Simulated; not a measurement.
**Debugging a calculation of WO₃**

The input below was meant for crystalline WO₃, with PBE, plane waves and PAW.

```yaml
crystal:
  lattice:
    - [5.3031, 0.0, 0.0]
    - [0.0, 5.3031, 0.0]
    - [0.0, 0.0, 3.9348]
  atoms:
    - { symbol: W, position: [0.5, 0.0, 0.9336] }
    - { symbol: W, position: [0.0, 0.5, 0.0664] }
    - { symbol: O, position: [0.25, 0.75, 0.0] }
    - { symbol: O, position: [0.75, 0.75, 0.0] }
    - { symbol: O, position: [0.75, 0.25, 0.0] }
    - { symbol: O, position: [0.25, 0.25, 0.0] }
    - { symbol: O, position: [0.5, 0.0, 0.494] }
    - { symbol: O, position: [0.0, 0.5, 0.506] }
basis:
  ecutwfc: 420
kpoints:
  mp_grid: { grid: [6, 6, 8] }
hamiltonian:
  xc: pbe
scf:
  occupations: { method: gaussian, width: 0.02 }
  max_iter: 3
output:
  forces: true
  stress: true
  eigenvalues: true
```

Command:

```bash
dft run input.yaml --threads 2 --pin off --max-ram 5120MiB --backend cpu --events-out ev --progress --plain --runs-dir out
```

The program printed (HF is the Harris–Foulkes energy, dr2 the density residual in eV):

```text
Pseudopotential: W, paw, valence charge 14, recommended cutoff 420 eV (normal)
Pseudopotential: O, paw, valence charge 6, recommended cutoff 420 eV (normal)
Crystal: 8 atoms, lattice volume = 110.658 Å³
Basis set: ecut = 420 eV, 2141 PW (Γ), exchange–correlation on 72×72×54 points (8 copies of the dense FFT grid, shifted against one another)
Bands: 40, of which v1, the nominal top of the filled ones, is band 32 counted from 1 (31 counted from 0)
Symmetry: 16 space group operations
Space group: P4/nmm (ITA 129), of the structure as read, at distance tolerance 4.8e-5 Å
k-points: 50 of 288
Initial density: superposition of atomic densities, corrected by the library's trained network
SCF iter   1: HF=-24176.688624 eV  Δρ=2.80e-3  dr2=5.00e-3
SCF iter   2: HF=-24176.688996 eV  Δρ=1.58e-3  dr2=1.29e-3
SCF iter   3: HF=-24176.688477 eV  Δρ=6.73e-4  dr2=4.58e-4
Error: did not converge after 3 iterations: dr2 = 4.58e-4 (threshold 1.00e-7), under the density mixer `msr1`, which `scf.mixing.algorithm: auto` chose by the deck's other keys (type `scf.mixing.algorithm: msr1` to keep it); raise `scf.max_iter`, which need not help a stalled SCF …
```

Question: What is wrong, and how is it cured?

Answer: The fault is too few SCF iterations allowed. The limit came before the density residual met its threshold. The cure is a higher or no limit.

Fix:

```diff
 scf:
-  max_iter: 3
```

The mended run converges, with a pressure of 7.63 GPa, a largest force of 1.060 eV/Å, a gap on the mesh of 0.65 eV.

Time of the mended run: 16 s on 2 threads of Intel(R) Xeon(R) Processor @ 2.50GHz (Skylake/Cascade Lake), on a shared host, peak memory 0.49 GiB.

This form isn't the usual stable structure of the compound.